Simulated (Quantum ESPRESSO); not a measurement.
# HfS2 (P-3m1) in Quantum ESPRESSO: further runs, part 4 of 5

Quantum ESPRESSO 7.5. Earlier steps stand in the parts before.

## 5. Phonons, PBE

Contents of pw.in:

```
&CONTROL
  calculation = 'scf'
  prefix = 'pwscf'
  outdir = './tmp'
  pseudo_dir = './pseudo'
  tprnfor = .true.
  tstress = .true.
  disk_io = 'low'
/
&SYSTEM
  ibrav = 0
  nat = 3
  ntyp = 2
  ecutwfc = 58
  nbnd = 19
  occupations = 'smearing'
  smearing = 'fd'
  degauss = 0.00367493
/
&ELECTRONS
  conv_thr = 6d-10
  electron_maxstep = 120
  mixing_beta = 0.5
/
ATOMIC_SPECIES
Hf   178.4900 Hf.upf
S     32.0600 S.upf
CELL_PARAMETERS angstrom
   3.6396641800    0.0000000000    0.0000000000
  -1.8198320900    3.1520416411    0.0000000000
   0.0000000000    0.0000000000    6.0555624700
ATOMIC_POSITIONS crystal
Hf     0.0000000000    0.0000000000    0.0000000000
S      0.3333333333    0.6666666667    0.2360479500
S      0.6666666667    0.3333333333    0.7639520500
K_POINTS automatic
6 6 4 0 0 1
```

Contents of relax.in:

```
&CONTROL
  calculation = 'relax'
  prefix = 'pwscf'
  outdir = './tmp'
  pseudo_dir = './pseudo'
  tprnfor = .true.
  tstress = .true.
  disk_io = 'low'
  nstep = 40
  forc_conv_thr = 0.0001
  etot_conv_thr = 1d-06
/
&SYSTEM
  ibrav = 0
  nat = 3
  ntyp = 2
  ecutwfc = 58
  nbnd = 19
  occupations = 'smearing'
  smearing = 'fd'
  degauss = 0.00367493
/
&ELECTRONS
  conv_thr = 6d-10
  electron_maxstep = 120
  mixing_beta = 0.5
/
&IONS
  ion_dynamics = 'bfgs'
/
ATOMIC_SPECIES
Hf   178.4900 Hf.upf
S     32.0600 S.upf
CELL_PARAMETERS angstrom
   3.6396641800    0.0000000000    0.0000000000
  -1.8198320900    3.1520416411    0.0000000000
   0.0000000000    0.0000000000    6.0555624700
ATOMIC_POSITIONS crystal
Hf     0.0000000000    0.0000000000    0.0000000000
S      0.3333333333    0.6666666667    0.2360479500
S      0.6666666667    0.3333333333    0.7639520500
K_POINTS automatic
6 6 4 0 0 1
```

Contents of scf2.in:

```
&CONTROL
  calculation = 'scf'
  prefix = 'pwscf'
  outdir = './tmp'
  pseudo_dir = './pseudo'
  tprnfor = .true.
  tstress = .true.
  disk_io = 'low'
/
&SYSTEM
  ibrav = 0
  nat = 3
  ntyp = 2
  ecutwfc = 58
  nbnd = 19
  occupations = 'fixed'
/
&ELECTRONS
  conv_thr = 1d-13
  electron_maxstep = 120
  mixing_beta = 0.5
  startingpot = 'file'
  startingwfc = 'file'
/
ATOMIC_SPECIES
Hf   178.4900 Hf.upf
S     32.0600 S.upf
CELL_PARAMETERS angstrom
   3.6396641800    0.0000000000    0.0000000000
  -1.8198320900    3.1520416411    0.0000000000
   0.0000000000    0.0000000000    6.0555624700
ATOMIC_POSITIONS crystal
Hf     0.0000000000    0.0000000000    0.0000000000
S      0.3333333333    0.6666666667    0.2386206833
S      0.6666666667    0.3333333333    0.7613793167
K_POINTS automatic
6 6 4 0 0 1
```

Contents of ph.in:

```
phonons of HfS2
&INPUTPH
  prefix = 'pwscf'
  outdir = './tmp'
  tr2_ph = 1d-16
  fildyn = 'dyn'
  niter_ph = 60
  alpha_mix(1) = 0.7
  epsil = .true.
/
0.0000000000 0.0000000000 0.0000000000
```

Contents of dynmat.in:

```
&INPUT
  fildyn = 'dyn'
  asr = 'crystal'
  lperm = .true.
  filout = 'dynmat.disp'
  fileig = 'dynmat.eig'
/
```

Contents of dynmat_lo.in:

```
&INPUT
  fildyn = 'dyn'
  asr = 'crystal'
  filout = 'dynmat_lo.disp'
  fileig = 'dynmat_lo.eig'
  q(1) = 0
  q(2) = 0
  q(3) = 1
/
```

Potentials or basis: PseudoDojo 0.4.1 SR PBE standard.

Run with:

```console
> OMP_NUM_THREADS=1 pw.x -in pw.in > pw.out
> OMP_NUM_THREADS=1 pw.x -in relax.in > relax.out
> OMP_NUM_THREADS=1 pw.x -in scf2.in > scf2.out
> OMP_NUM_THREADS=1 ph.x -in ph.in > ph.out
> OMP_NUM_THREADS=1 dynmat.x -in dynmat.in > dynmat.out
> OMP_NUM_THREADS=1 dynmat.x -in dynmat_lo.in > dynmat_lo.out
```

pw.out:

```text
This program is part of the open-source Quantum ESPRESSO suite
     for quantum simulation of materials; please cite
[... 9 lines left out ...]
     --------------------
     sticks:   dense  smooth     PW     G-vecs:    dense   smooth      PW
     Sum         757     757    223                27991    27991    4453

     Using Slab Decomposition

     bravais-lattice index     =            0
     lattice parameter (alat)  =       6.8780  a.u.
     unit-cell volume          =     468.8181 (a.u.)^3
     number of atoms/cell      =            3
     number of atomic types    =            2
     number of electrons       =        24.00
     number of Kohn-Sham states=           19
     kinetic-energy cutoff     =      58.0000  Ry
     charge density cutoff     =     232.0000  Ry
     scf convergence threshold =      6.0E-10
     mixing beta               =       0.5000
     number of iterations used =            8  plain     mixing
     Exchange-correlation= PBE
                           (   1   4   3   4   0   0   0)

     celldm(1)=   6.877968  celldm(2)=   0.000000  celldm(3)=   0.000000
     celldm(4)=   0.000000  celldm(5)=   0.000000  celldm(6)=   0.000000

     crystal axes: (cart. coord. in units of alat)
               a(1) = (   1.000000   0.000000   0.000000 )
               a(2) = (  -0.500000   0.866025   0.000000 )
               a(3) = (   0.000000   0.000000   1.663770 )

     reciprocal axes: (cart. coord. in units 2 pi/alat)
               b(1) = (  1.000000  0.577350 -0.000000 )
               b(2) = (  0.000000  1.154701  0.000000 )
               b(3) = (  0.000000 -0.000000  0.601045 )

     PseudoPot. # 1 for Hf read from file:
     Hf.upf
     Pseudo is Norm-conserving + core correction, Zval = 12.0
     Generated using ONCVPSP code by D. R. Hamann
     Using radial grid of 1656 points,  8 beta functions with:
                l(1) =   0
                l(2) =   0
                l(3) =   1
                l(4) =   1
                l(5) =   2
                l(6) =   2
                l(7) =   3
                l(8) =   3

     PseudoPot. # 2 for S  read from file:
     S.upf
     Pseudo is Norm-conserving + core correction, Zval =  6.0
     Generated using ONCVPSP code by D. R. Hamann
[... 27 lines left out ...]
        k(    5) = (   0.0000000   0.3849002   0.0751306), wk =   0.0833333
        k(    6) = (   0.0000000   0.3849002   0.2253918), wk =   0.0833333
[... 12 lines left out ...]
        k(   19) = (  -0.1666667   0.4811252  -0.0751306), wk =   0.1666667
        k(   20) = (  -0.1666667   0.4811252  -0.2253918), wk =   0.1666667

     Dense  grid:    27991 G-vectors     FFT dimensions: (  36,  36,  60)

     Initial potential from superposition of free atoms

     starting charge      23.9981, renormalised to      24.0000
     Starting wfcs are   18 randomized atomic wfcs +    1 random wfcs

     Self-consistent Calculation

     iteration #  1     ecut=    58.00 Ry     beta= 0.50
     Davidson diagonalization with overlap
     ethr =  1.00E-02,  avg # of iterations =  5.0

     Threshold (ethr) on eigenvalues was too large:
     Diagonalizing with lowered threshold

     Davidson diagonalization with overlap
     ethr =  8.97E-04,  avg # of iterations =  1.1

     total energy              =    -157.26667316 Ry
     estimated scf accuracy    <       0.21367914 Ry
[... 57 lines left out ...]
     iteration # 10     ecut=    58.00 Ry     beta= 0.50
     Davidson diagonalization with overlap
     ethr =  3.04E-11,  avg # of iterations =  2.0

     End of self-consistent calculation

          k = 0.0000 0.0000 0.0751 (  3489 PWs)   bands (ev):

   -55.2838 -23.9300 -23.8190 -23.8190  -6.2479  -4.6515   2.2852   3.9747
     3.9747   6.4353   6.6682   6.6682   8.7577   8.7577   9.5073  12.3496
    12.3496  12.4263  12.6838
[... 27 lines left out ...]
   -55.2791 -23.9620 -23.9018 -23.8513  -5.2526  -4.7602   2.5068   3.2595
     4.2332   4.4319   5.6658   6.0775   8.1034  10.4327  10.7805  12.2473
    12.4731  13.4671  13.8248

          k = 0.0000-0.5774 0.0751 (  3500 PWs)   bands (ev):

   -55.2776 -24.0084 -23.8924 -23.8620  -5.0444  -4.5919   1.9332   3.7720
     4.2666   4.3740   5.1199   5.5132   8.0499  10.8023  10.8121  12.8862
    13.1229  13.5792  14.5087

          k = 0.0000-0.5774 0.2254 (  3492 PWs)   bands (ev):

   -55.2776 -24.0084 -23.8925 -23.8620  -5.0844  -4.5375   1.8692   3.4654
     4.1918   4.4433   5.6361   5.7029   7.9511  10.7939  10.8400  12.5728
    12.8224  13.4071  14.1795

          k = 0.1667 0.2887 0.0751 (  3488 PWs)   bands (ev):
[... 55 lines left out ...]
   -55.2791 -23.9620 -23.9018 -23.8513  -5.1832  -4.8460   2.6517   3.2763
     4.2779   4.5214   5.5809   5.6270   8.1641  10.4513  10.6068  12.6606
    12.7483  13.4269  14.4133

          k =-0.1667 0.4811-0.0751 (  3488 PWs)   bands (ev):

   -55.2776 -23.9839 -23.8933 -23.8864  -4.9182  -4.7339   2.4338   3.4728
     4.1566   4.4171   4.6947   5.3093   8.9825  10.2145  10.7658  12.2502
    13.4952  14.1115  15.0758

          k =-0.1667 0.4811-0.2254 (  3496 PWs)   bands (ev):

   -55.2776 -23.9839 -23.8934 -23.8864  -4.9373  -4.7101   2.3806   3.2585
     4.1800   4.5555   4.8403   5.4631   8.8601  10.1403  10.7934  12.2670
    13.6159  13.9443  14.4599

     the Fermi energy is     7.3107 ev

!    total energy              =    -157.32028726 Ry
     estimated scf accuracy    <          2.8E-10 Ry
     smearing contrib. (-TS)   =      -0.00000003 Ry
     internal energy E=F+TS    =    -157.32028723 Ry

     The total energy is F=E-TS. E is the sum of the following terms:
     one-electron contribution =     -59.99684954 Ry
     hartree contribution      =      37.04889517 Ry
     xc contribution           =     -41.25559237 Ry
     ewald contribution        =     -93.11674049 Ry

     convergence has been achieved in  10 iterations

     Forces acting on atoms (cartesian axes, Ry/au):

     atom    1 type  1   force =     0.00000000   -0.00000000    0.00000000
     atom    2 type  2   force =    -0.00000000   -0.00000000    0.00736111
     atom    3 type  2   force =     0.00000000    0.00000000   -0.00736111

     Total force =     0.010410     Total SCF correction =     0.000045

     Computing stress (Cartesian axis) and pressure

          total   stress  (Ry/bohr**3)                   (kbar)     P=       17.73
   0.00010504  -0.00000000   0.00000000           15.45       -0.00        0.00
  -0.00000000   0.00010504   0.00000000           -0.00       15.45        0.00
   0.00000000   0.00000000   0.00015154            0.00        0.00       22.29

=------------------------------------------------------------------------------=
   JOB DONE.
=------------------------------------------------------------------------------=
```

scf2.out:

```text
This program is part of the open-source Quantum ESPRESSO suite
     for quantum simulation of materials; please cite
[... 9 lines left out ...]
     --------------------
     sticks:   dense  smooth     PW     G-vecs:    dense   smooth      PW
     Sum         757     757    223                27991    27991    4453
[... 271 lines left out ...]
   0.00005585  -0.00000000   0.00000000            8.22       -0.00        0.00
  -0.00000000   0.00005585   0.00000000           -0.00        8.22        0.00
   0.00000000   0.00000000   0.00007194            0.00        0.00       10.58

=------------------------------------------------------------------------------=
   JOB DONE.
=------------------------------------------------------------------------------=
```

Wall time 24 min (1 thread of Arm Neoverse N1, shared host); peak memory 0.09 GiB.

Results:

| Quantity | Value |
| --- | --- |
| Free energy | -2140.4545 eV |
| Pressure after relaxing | 0.9 GPa |
| Electronic dielectric tensor (diagonal) | 11.28, 11.28, 4.63 |
| Born charges (mean of the diagonal) | Hf +5.37; S -2.80 e |
| Highest phonon frequency at Γ, LO-TO splitting left out | 320 cm⁻¹ |
| Static dielectric tensor (diagonal) | 52.53, 52.53, 5.15 |

Step by step:
| step | energy change (eV) | largest force (eV/Å) | pressure (GPa) |
| --- | --- | --- | --- |
| 1 | 0.0000 | 0.1893 | 1.77 |
| 2 | -0.0013 | 0.1419 | 1.55 |
| 3 | -0.0023 | 0.0897 | 1.31 |
| 4 | -0.0029 | 0.0118 | 0.95 |
| 5 | -0.0029 | 0.0001 | 0.90 |

Final structure:
```cif
data_structure
_symmetry_space_group_name_H-M 'P 1'
_symmetry_Int_Tables_number 1
_cell_length_a 3.6397
_cell_length_b 3.6397
_cell_length_c 6.0556
_cell_angle_alpha 90.000
_cell_angle_beta 90.000
_cell_angle_gamma 120.000
_cell_volume 69.47
loop_
_atom_site_label
_atom_site_type_symbol
_atom_site_fract_x
_atom_site_fract_y
_atom_site_fract_z
_atom_site_occupancy
Hf1 Hf 0.00000 0.00000 0.00000 1
S1 S 0.33333 0.66667 0.23862 1
S2 S 0.66667 0.33333 0.76138 1
```

Levels at points of the mesh, in eV from the valence-band top:
| k point | band 9 | band 10 | band 11 | band 12 | band 13 | band 14 | band 15 | band 16 |
| --- | --- | --- | --- | --- | --- | --- | --- | --- |
| (0.00, 0.00, 0.12) | -2.64 | -0.24 | 0.00 | 0.00 | 2.09 | 2.09 | 2.78 | 5.59 |

Phonon frequencies in cm⁻¹ (negative: imaginary):
```csv
q point,frequencies
"(0.000, 0.000, 0.000)",-1 2 2 139 139 253 253 301 320
```

Electronic dielectric tensor:
```
11.28  0.00  0.00
 0.00 11.28  0.00
 0.00  0.00  4.63
```

Born effective charge tensors (e):
atom 1, Hf
```
7.17 0.00 0.00
0.00 7.17 0.00
0.00 0.00 1.77
```
atom 2, S
```
-3.76  0.00  0.00
 0.00 -3.76  0.00
 0.00  0.00 -0.88
```
atom 3, S
```
-3.76  0.00  0.00
 0.00 -3.76  0.00
 0.00  0.00 -0.88
```

Optical modes at Γ, degenerate ones joined, polar ones without the macroscopic field:
| cm⁻¹ | components | symmetry | active in | IR intensity, summed ((D/Å)²/amu) |
| --- | --- | --- | --- | --- |
| 139 | 2 | Eu | IR | 51.97 |
| 253 | 2 | Eg | Raman | 0.00 |
| 301 | 1 | A2u | IR | 1.52 |
| 320 | 1 | A1g | Raman | 0.00 |

Zone-centre frequencies without and with the macroscopic field along z (cm⁻¹):
```tsv
	optical modes in rising order
without	139 139 253 253 301 320
with the field	139 139 253 253 317 320
```

Static dielectric tensor, electrons and zone-centre modes:
```
52.53  0.00  0.00
 0.00 52.53  0.00
 0.00  0.00  5.15
```

Caveat: the mesh is thin for the dielectric tensor, Born charges and intensities, which usually come out too large; the Born charges break their sum rule by 0.23 e, a sign of too thin a mesh; this functional lacks dispersion, which binds the layers, so the pressure and a relaxed spacing across them are unreliable. Spin-orbit coupling is left out, which matters for the levels of Hf.

[end of part 4 of 5]
